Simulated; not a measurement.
**Calculated field gradients at the nuclei for InSb under strain**

The cell is a structure deposited in the COD, relaxed with PBE at fixed cell and then changed (z stretched by 3 %, ions relaxed).

```cif
data_structure
_symmetry_space_group_name_H-M 'P 1'
_symmetry_Int_Tables_number 1
_cell_length_a 5.3570
_cell_length_b 5.7120
_cell_length_c 3.1549
_cell_angle_alpha 90.000
_cell_angle_beta 90.000
_cell_angle_gamma 90.000
_cell_volume 96.54
loop_
_atom_site_label
_atom_site_type_symbol
_atom_site_fract_x
_atom_site_fract_y
_atom_site_fract_z
_atom_site_occupancy
In1 In 0.00000 0.00000 0.13249 1
In2 In 0.50000 0.50000 0.86751 1
Sb3 Sb 0.50000 0.00000 0.69240 1
Sb4 Sb 0.00000 0.50000 0.30760 1
```

Atom numbers follow the list; atoms alike are taken as one site, whose name carries the number of the first.

Method: Kohn–Sham DFT, PBE, plane waves and PAW, scalar-relativistic, 420 eV cutoff, Γ-centred 9×8×15 k-points, Fermi–Dirac smearing 0.05 eV.

Conventions: |V_zz| ≥ |V_yy| ≥ |V_xx|, η = (V_xx − V_yy)/V_zz, C_Q = eQV_zz/h.

115In: I = 9/2, Q = 772.0 mb; Sb-121: I = 5/2, Q = -543.0 mb. Q values from Pyykkö, Mol. Phys. 116, 1328 (2018).

(1) Give the quadrupolar parameters of the distinct sites.

## Answers

(1) 

```
site  atoms (order as listed)                                               first shell  V_zz (10²¹ V/m²)     η  C_Q (MHz)
  In                     1, 2                       6 Sb at 2.91–3.21 Å, 2 In at 3.15 Å             -5.19  0.23      -97.0
  Sb                     3, 4  6 In at 2.91–3.21 Å, 2 Sb at 3.15 Å; also 2 In at 3.86 Å             11.97  0.76       -157
```

With no gap above 0.1 eV, as in a metal, the gradients can converge slowly in k. Without spin–orbit coupling (the program notes it for In and Sb) the gradients can shift by some per cent, and by up to a factor of two, as the program warns. With these PAW files V_zz is typically within 2 to 3 % of all-electron values, but misses above 10 % occur on Sb. At this changed cell the PBE pressure is 10 GPa.

The relaxation (5 steps) took 2.3 min of wall time (2.3 min of CPU time) and 0.92 GiB at its peak, on 1 thread of Intel Xeon Platinum 8259CL CPU @ 2.50GHz (Skylake/Cascade Lake) (x86_64; 16 cores open to the job, memory cap 3.0 GiB, no GPU), a shared host with a load of 0.4 a core.
